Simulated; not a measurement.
## Li₃In: what symmetry allows forces and stress to be

```xyz
4
Lattice="-2.0524 1.9679 4.1107 1.9679 -2.0524 4.1107 2.0421 2.0421 -4.1523" Properties=species:S:1:pos:R:3 pbc="T T T"
Li    0.0316    1.9259    2.0345
Li    1.9259    0.0316    2.0345
Li   -0.0423   -0.0423    4.1107
In    0.0000    0.0000    0.0000
```

Method: DFT PBE, scalar-relativistic, plane waves, PAW.

Settings: cutoff 420 eV, Γ-centred mesh 10×10×14 on the computed 4-atom cell, Gaussian smearing of 0.10 eV; no spin polarisation.

This distorted cell has space group C2/m, with 4 operations.

Question: Without a calculation: in which directions can each atom feel a force?

Answer: A force must be left unchanged by every operation that keeps its atom in place, so it lies in the space that those operations leave fixed. Atoms that the group maps onto each other feel forces of one size.
```tsv
atom	site symmetry	operations at the site	equivalent to atom	allowed force (Cartesian)
Li1	2	2	1	along (0.71, -0.71, 0.00)
Li2	2	2	1	along (0.71, -0.71, 0.00)
Li3	2/m	4	3	none
In4	2/m	4	4	none
```

That leaves 1 independent force component of 12. A relaxation in this cell that keeps the symmetry moves the atoms in these directions alone.

Question: And the stress tensor?

Answer: It must be invariant under the point group, which leaves 4 independent components: xx = yy, yz = xz.

Question: Do the computed values obey this?

Answer: Yes. Forces (eV/Å):
```
Li1 -0.219  0.219  0.000
Li2  0.219 -0.219  0.000
Li3  0.000  0.000  0.000
In4  0.000  0.000  0.000
```

Stress (GPa, compression positive, xx yy zz yz xz xy): 3.82 3.82 3.76 0.96 0.96 0.15. The program imposes the same operations on density, forces and stress, so this confirms the analysis and is no independent test of the calculation.

Cost: the PBE single point behind this (4 atoms in its input) needed 24 s (wall time) on one thread (processor not recorded). Launch command: `dft run input.yaml --threads 1 --pin off --max-ram 1331MiB --backend cpu --events-out ev --progress --plain --runs-dir out`. The program was a development build.
